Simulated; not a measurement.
Runs of the program on GaAs. Symmetry: P6_3mc, No. 186, hexagonal system. Conventional cell: a = 3.994 Å, b = 3.994 Å, c = 6.586 Å, α = 90.00°, β = 90.00°, γ = 120.00°. As (site symmetry 3m) is surrounded by 4 Ga at 2.45 to 2.46 Å. Ga (site symmetry 3m) is surrounded by 4 As at 2.45 to 2.46 Å. Measurements of this composition are mostly on another form, of space group No. 216.

```tsv
task	level	cell	cutoff (eV)	points for each segment of the path	gap on the mesh (eV)	pressure (GPa)	relaxed volume (Å³/atom)	largest force (eV/Å)
relaxation of cell and atoms	LDA	relaxed	420	-	0.50	0.0	21.96	-
relaxation of cell and atoms	BLYP	relaxed	420	-	-	0.0	(a)	0.01
band structure	LDA	as given	420	14	0.24	(b)	-	-
relaxation of cell and atoms	BLYP+D4	relaxed	420	-	0.25	0.0	22.87	-
band structure	r2SCAN	as given	500	14	0.97	0.0	-	0.01
relaxation of cell and atoms	BLYP+D3(BJ)	relaxed	420	-	-	0.0	22.93	-
```

Alike in all rows: potentials or basis built-in PAW; no spin polarisation; k mesh 8 × 8 × 4; smearing fermi-dirac 0.05 eV.

**Question.** Estimate the missing entries.

**Answer.** (a) 25.16; (b) -2.4.

Caveats: the PAW data sets come from PBE, with cores solved anew for the run's functional, which leaves a small shift of forces and pressure; the plane-wave basis is chosen anew once the cell has moved, so the energies of steps on either side of that aren't comparable (some runs).

A k mesh can miss the band edges, and the runs leave out spin-orbit coupling on As, Ga.

Runs at the PBE level aren't shown here.

Wall-clock times with 4 atoms in the input: LDA band structure, 16 s; LDA cell relaxation, 20 s; BLYP+D3(BJ) cell relaxation, 24 s; BLYP+D4 cell relaxation, 28 s; BLYP cell relaxation, 34 s; r2SCAN band structure, 40 s. They ran on 2 threads of Intel Xeon at 2.5 GHz (Skylake/Cascade Lake). Each time covers all that its run computed. The hosts were shared, and the program was a development build.
